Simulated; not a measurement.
## LaNiC2 under changes of volume

One of the cells (13.876 Å³/atom); the others are scaled copies at fixed shape and fractional positions:

```xyz
4
Lattice="3.9968 0.0000 0.0000 0.0000 2.2694 3.0597 0.0000 -2.2694 3.0597" Properties=species:S:1:pos:R:3 pbc="T T T"
La    0.0000    0.0000    0.0033
Ni    1.9984    0.0000    3.7425
C     1.9984   -0.6792    1.8447
C     1.9984    0.6792    1.8447
```

The cell is a database's computed one.

| Property | Result |
| --- | --- |
| Program | unnamed code |
| Functional | PBE |
| Potentials or basis | built-in PAW |
| Cutoff | 420 eV (not typed: the program's choice for these potentials) |
| k mesh | 7 × 7 × 7 |
| Occupations | fermi-dirac, width 0.05 eV |
| Spin | collinear spin, ferromagnetic start |
| Starting moments | [0.0, 1.0, 0.0, 0.0] μB |

```tsv
volume (Å³/atom)	energy over the lowest point (meV/atom)	pressure (GPa)	largest force (eV/Å)
13.044	35.79	12.9	1.160
13.321	17.23	8.7	0.790
13.599	5.53	4.9	0.443
13.876	0.00	1.6	0.116
14.154	0.06	-1.5	0.192
14.431	5.13	-4.3	0.482
14.709	?	?	?
```

Question: What does the run at 14.709 Å³/atom give?

Answer: Energy over the lowest point 14.74 meV/atom; pressure -6.8 GPa; largest force 0.756 eV/Å.

Worked out: A Birch-Murnaghan fit of order 3 (a polynomial in V^(-2/3)) to the other rows has its minimum at 14.01 Å³/atom with B0 = V·E''(V) = 154 GPa and B' = 4.3 at fixed shape and positions, which overstates the stiffness. It gives 14.75 meV/atom at 14.709 Å³/atom, against the run's 14.74, and -dE/dV = -6.8 GPa, against -6.8.

Energies are extrapolated to zero smearing.

Caveats: the starting moments weren't kept; forces of over 1 eV/Å show positions far from the minimum, so gaps and moduli don't describe the material at rest (some runs).

Run times: 7 timed runs behind this (PBE single point; inputs of 4 atoms) took 26 to 39 s of wall time each (median 35 s), on 2 threads of AMD EPYC (Zen 3). Launch command: `dft run input.yaml --threads 2 --pin off --max-ram 5120MiB --backend cpu --events-out ev --progress --plain --runs-dir out`. The hosts were shared with other jobs. The program was a development build.
